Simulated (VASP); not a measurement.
# HgS: on-the-fly training of a machine-learned force field

HgS, F-43m (no. 216), 16 atoms in the cell. PBE, machine-learned force field (on-the-fly training); PAW potentials Hg, S (PBE set).

Atoms in the training cell: 16; Temperature the field is meant for (K): 500; Ensemble of the training: NVT, Langevin, temperature ramp.

## Input

INCAR:
```
PREC = Normal ; ENCUT = 340
EDIFF = 1E-6 ; ISMEAR = 0
SIGMA = 0.05 ; ALGO = Normal
LREAL = Auto ; LASPH = True
NELM = 80 ; NELMIN = 4
LWAVE = False ; LCHARG = False
GGA = PE ; KPAR = 4
NCORE = 2 ; IBRION = 0
NSW = 3000 ; POTIM = 2
TEBEG = 250 ; TEEND = 650
ISYM = 0 ; MDALGO = 3
LANGEVIN_GAMMA = 10 10 ; ISIF = 2
RANDOM_SEED = 238049 0 0 ; ML_LMLFF = True
ML_MODE = train ; NWRITE = 0
ML_MCONF = 600 ; ML_MB = 1200
```

KPOINTS:
```
k-points
0
Monkhorst-Pack
  2 2 2
```

POSCAR:
```
HgS
1.0
    0.000000000000      5.851700000000      5.851700000000
    5.851700000000      0.000000000000      5.851700000000
    5.851700000000      5.851700000000      0.000000000000
Hg S
8 8
Direct
   -0.003951616757      0.001405058094     -0.009627606330
    0.004231117592     -0.003106250637      0.507417256718
    0.002648526424      0.505028686393     -0.010695217355
   -0.013305584349      0.500659734452      0.516102400069
    0.514155715783     -0.012075474754      0.002249968948
    0.502487547257     -0.014414604080      0.496654279636
    0.497067359395      0.495618731433     -0.002071093250
    0.493817716047      0.500138591440      0.505535436317
    0.368731022314      0.364422351529      0.389777841508
    0.370400452238      0.377824112676      0.869543522784
    0.381522327186      0.868089213997      0.368689820334
    0.369156677113      0.876781012819      0.870098481165
    0.874799575617      0.377505249297      0.361304885519
    0.890360837167      0.366986644651      0.871638712720
    0.880989177167      0.857714447821      0.371801077317
    0.864860100403      0.864751672707      0.885587277206
```

Commands:
```
cat potpaw_PBE.64/Hg/POTCAR potpaw_PBE.64/S/POTCAR > POTCAR
# POSCAR: the crystal's sites, moved at random by about 0.06 A along each axis
mpirun -np 8 vasp_std > vasp.out
cp ML_ABN ../ML_AB.train
```

## Result

- MD steps with a DFT calculation: 212
- MD steps: 3000
- Force error on the training data while learning (meV/Å): 16.3
- Energy error on the training data while learning (meV/atom): 0.445
- Last threshold of the force error (eV/Å): 0.0152

Errors on the training data as learning went on:

| MD step | Energy (meV/atom) | Forces (meV/Å) | Stress (kbar) |
|---|---|---|---|
| 1 | 0.147 | 41.8 | 45.28 |
| 6 | 0.113 | 41.9 | 0.03 |
| 11 | 0.012 | 10.8 | 0.03 |
| 18 | 0.035 | 7.7 | 0.03 |
| 83 | 0.054 | 11.4 | 0.14 |
| 218 | 0.072 | 7.6 | 0.13 |
| 419 | 0.125 | 9.6 | 0.18 |
| 665 | 0.129 | 11.2 | 0.21 |
| 894 | 0.195 | 12.5 | 0.25 |
| 1147 | 0.259 | 13.8 | 0.29 |
| 2204 | 0.269 | 14.6 | 0.29 |
| 2484 | 0.351 | 15.5 | 0.33 |
| 2622 | 0.417 | 15.7 | 0.34 |
| 2777 | 0.445 | 16.3 | 0.34 |

DFT calculations in each fifth of the run: 78, 58, 7, 29, 40.

ML_LOGFILE:
```
ML_LOGFILE 0.2.5

* MEMORY INFORMATION ********************

Estimated memory consumption for ML force field generation (MB):

Persistent allocations for force field  :    139.8
|
|-- CMAT for basis  :     25.3
|-- SINV for basis  :      6.3
|-- FMAT for basis  :     84.5
|-- DESC for basis  :      3.0
|-- DESC product matrix  :      3.2

Persistent allocations for ab initio data     :      1.0
|
|-- Ab initio data  :      0.9
|-- Ab initio data (new)  :      0.0

Temporary allocations for sparsification  :     44.0
|
|-- SVD matrices  :     43.9

Other temporary allocations  :     17.4
|
|-- Descriptors  :      3.2
|-- Regression  :     10.7
|-- Prediction  :      3.4

Total memory consumption  :    208.2

********************

* MACHINE LEARNING SETTINGS ********************

General settings
------------------------------------------------------------
Machine learning operation mode in strings (supertag)  :         train (I) ML_MODE
Machine learning operation mode  :             0     ML_ISTART
Machine learning force field type  :        kernel     ML_TYPE
Controls the verbosity of the output at each MD step when machine learning is used  :             1     ML_OUTPUT_MODE
[... 444 lines left out ...]

Program part                                         system clock (sec)       cpu time (sec)
---------------------------------------------------|--------------------|-------------------
Setup (file I/O, parameters,...)                   |              0.170 |              0.169
Descriptor and design matrix                       |             14.253 |             14.054
Sparsification of configurations                   |              3.102 |              3.093
Regression                                         |              5.410 |              5.344
Prediction                                         |             28.676 |             28.381
---------------------------------------------------|--------------------|-------------------
TOTAL                                              |             51.611 |             51.041

********************
```

Limits: These errors are on the data that the field was fitted to, not on fresh structures.

VASP 6.6.1 took 3714 s on 8 cores (Intel Xeon 6975P-C (Granite Rapids)), a shared host.
